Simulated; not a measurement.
Runs of the program on Al2O3. It takes space group R3m (No. 160, trigonal). Conventional cell: a = 3.002 Å, b = 3.002 Å, c = 17.300 Å, α = 90.00°, β = 90.00°, γ = 120.00°. Al (site symmetry 3m) is surrounded by 5 O at 1.73 to 1.96 Å. Al (site symmetry 3m) is surrounded by 6 O at 1.96 to 1.98 Å. Around O (site symmetry 3m) lie 4 Al at 1.96 Å. O (site symmetry 3m) has 4 Al at 1.92 to 1.98 Å as nearest neighbours. O (site symmetry 3m) is surrounded by 3 Al at 1.73 Å. Measurements of this composition are mostly on another form, of space group No. 167.

```csv
task,level,cutoff (eV),basis error allowed,gap on the mesh (eV),pressure (GPa),largest force (eV/Å)
band structure,LDA,439,0.002 eV/atom,4.22,-3.6,0.02
single point,PBEsol,477,0.001 eV/atom,4.19,2.6,0.06
band structure,PBEsol,439,0.002 eV/atom,4.19,2.6,0.06
band structure,r2SCAN,440,0.002 eV/atom,5.10,(a),0.02
```

Alike in all rows: potentials or basis all-electron LAPW, scalar-relativistic; no spin polarisation; cell as given; k mesh 10 × 10 × 10; smearing fermi-dirac 0.05 eV.

Problem. Fill in the values left out.

Solution. (a) 0.8.

A k mesh can miss the band edges.

Not every run made on this cell is shown here.

Wall time of the runs with 5 atoms in the input: PBEsol band structure, 17 s; r2SCAN band structure, 19 s; LDA band structure, 20 s; PBEsol single point, 24 s. They ran on 4 threads of Intel Xeon 6975P-C (Granite Rapids). The times give a sense of scale, and aren't a controlled comparison. The hosts were shared, so the times are rough. The program was a development build.
